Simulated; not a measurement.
Is this TiS structure a true minimum?

It was relaxed at this level from a Materials Project cell.

These are results of DFT PBE, scalar-relativistic, plane waves, PAW, not measurements. Cutoff 420 eV; k points 18×18×18 on the computed 2-atom cell (Γ-centred); Gaussian smearing, width 0.10 eV; no spin polarisation.

The cell below (2 atoms, space group P-6m2 (No. 187)) is relaxed within its symmetry.

```cif
data_structure
_symmetry_space_group_name_H-M 'P 1'
_symmetry_Int_Tables_number 1
_cell_length_a 3.2672
_cell_length_b 3.2672
_cell_length_c 3.2198
_cell_angle_alpha 90.000
_cell_angle_beta 90.000
_cell_angle_gamma 120.000
_cell_volume 29.77
loop_
_atom_site_label
_atom_site_type_symbol
_atom_site_fract_x
_atom_site_fract_y
_atom_site_fract_z
_atom_site_occupancy
Ti1 Ti 0.66667 0.33333 0.00000 1
S1 S 0.00000 0.00000 0.50000 1
```

For the test a repeat of it with 8 atoms (edges 3.27, 5.66, 6.44 Å) was strained at random (σ = 1.5 % a component), the atoms were moved at random (σ = 0.15 Å), and all was relaxed again on a coarse 6×4×4 mesh (in the run’s order of axes) with 0.20 eV smearing, with no symmetry imposed.

Problem. Does it come back?

Solution. It returns, within 1 meV/atom of the unmoved cell on that mesh and with the same symmetry when read at 0.1 Å. So it is stable against the distortions that fit this cell and that this random move excites. Modes that don't fit the cell aren't tested.

Wall times, where recorded: PBE single point (8 atoms), 14 s; PBE cell relaxation (2 runs, 2 to 8 atoms), 58 s to 2.6 min each. They ran on one thread of Intel Xeon at 2.7 GHz. Launch command: `dft run input.yaml --threads 1 --pin off --max-ram 2560MiB --backend cpu --events-out ev --progress --plain --runs-dir out`. This isn't a like-for-like benchmark. The hosts were shared, so the times are rough. The program was a development build.
